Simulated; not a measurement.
## AgI across functionals

```
Ag I
1.0
     0.00000    3.08450    3.08450
     3.08450    0.00000    3.08450
     3.08450    3.08450    0.00000
Ag I
1 1
Direct
  0.00000 0.00000 0.00000
  0.50000 0.50000 0.50000
```

Atom numbers follow the list: Ag1, I2.

The cell is the one relaxed in the Materials Project (mp-22919), not relaxed further here; entries there can be hypothetical.

Spin–orbit coupling is left out, though it moves levels of the heavy atoms by tenths of an eV or more.

One fixed cell is solved with several functionals by LAPW (all electrons), scalar-relativistically. A positive pressure means that the functional wants a larger cell.

The runs use a Γ-centred 9×9×9 k mesh, Fermi–Dirac smearing of 0.03 eV, basis error target 0.25 meV/atom, no spin polarisation.

```csv
setting,P (GPa),gap over the k mesh and a high-symmetry path (eV),"lowest level at Γ above −25 eV, from the valence-band top or, without a gap, the Fermi level (eV)"
LDA,-5.22,0.52,-12.88
PBEsol,-3.32,0.63,-12.83
r²SCAN,-0.77,1.26,-13.12
PBE,-0.17,0.74,-12.78
```

Run times: 4 timed runs behind this (inputs of 2 atoms) took 16 to 22 s of wall time each, on one thread (processor not recorded). The program was a development build.
